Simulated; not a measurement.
**YAu: what relativity and spin–orbit coupling change**

```xyz
2
Lattice="3.5866 0.0000 0.0000 0.0000 3.5866 0.0000 0.0000 0.0000 3.5866" Properties=species:S:1:pos:R:3 pbc="T T T"
Y     1.7933    1.7933    1.7933
Au    0.0000    0.0000    0.0000
```

Atoms are numbered in the order listed.

Structure from Materials Project entry mp-11261 (possibly hypothetical), not relaxed further.

One fixed cell is solved with PBE by full-potential LAPW under different relativistic treatments. Pressure is positive in compression.

The runs use a Γ-centred 10×10×10 k mesh, Fermi–Dirac smearing of 0.03 eV, basis error target 0.25 meV/atom, no spin polarisation.

```
                          setting  P (GPa)
              scalar-relativistic     1.55
                 non-relativistic        ?
         with spin–orbit coupling        ?
scalar-relativistic, point nuclei     1.53
```

Problem. What belongs in the row "with spin–orbit coupling", column "P (GPa)"?

Solution. 0.89.

Problem. Give the missing entry: row "non-relativistic", column "P (GPa)".

Solution. 11.60.

Run times: 4 timed runs behind this (inputs of 2 atoms) took 16 s to 5.3 min of wall time each, on one thread (processor not recorded). The program was a development build.
